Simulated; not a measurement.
# Ir₂P: enthalpy against pressure

Ir₂P, Fm-3m, a = 5.533 Å. The structure is a COD entry; whether it is the stable form wasn't checked. The program: PBEsol, PAW, 420 eV, Γ-centred 14×14×14 mesh on 3 atoms, Gaussian smearing 0.10 eV; no spin polarisation. Cell and atoms are relaxed at each pressure, and no other structure is tried, so the rows at high pressure may lie past a change of phase. y is the enthalpy over the state at zero pressure; there V0 = 14.113 Å³/atom. The pressures are the targets, met within 0.04 GPa.

| P (GPa) | y (eV/atom) |
| --- | --- |
| -1.0 | -0.0882 |
| 0.0 | 0.0000 |
| 1.0 | 0.0879 |
| 4.0 | 0.3501 |
| 12.0 | 1.0377 |
| 25.0 | 2.1237 |
| 50.0 | ? |
| 90.0 | 7.1375 |

Q: Fit y = c1 P + c2 P² + c3 P³ to the other rows, say what c1 and c2 mean, and predict the missing value.

A: Least squares on the rows shown. y = 0.088019 P − 0.00013290 P² + 4.0093×10⁻⁷ P³. Since dH/dP = V, c1 is V0: 0.088019 eV/GPa × 160.2 = 14.101 Å³ against 14.113; c2 = −V0/(2B0) gives B0 = 331 GPa, where a Birch–Murnaghan fit to the volumes of the same runs (not shown) gives 306 GPa: a cubic over this range folds the higher terms into c2. At P = 50.0 the fit asked for gives 4.1188 eV/atom. The run gave 4.1233 eV/atom, so the fit is 0.0045 eV/atom too low, 0.062 % of the span of the series, against an rms of 0.00007 eV/atom on the fitted rows. With a term in P⁴ added, a fit to the same known rows predicts 4.1242 eV/atom, so most of the miss is curvature that the known rows already hold.

Spin–orbit coupling is left out, which can shift energies with elements as heavy as these.

Run times: 8 of the runs behind this (inputs of 3 atoms) took 9.8 to 20 s of wall time each (median 18 s), on 1 to 4 threads of Arm Neoverse N1 or Arm Neoverse V2. Of these: PBEsol cell relaxation, 11 s on 4 threads. Launch command of the longest: `dft run input.yaml --threads 1 --pin off --max-ram 2560MiB --backend cpu --events-out ev --progress --plain --runs-dir out`. The hosts were shared, and the program was a development build.
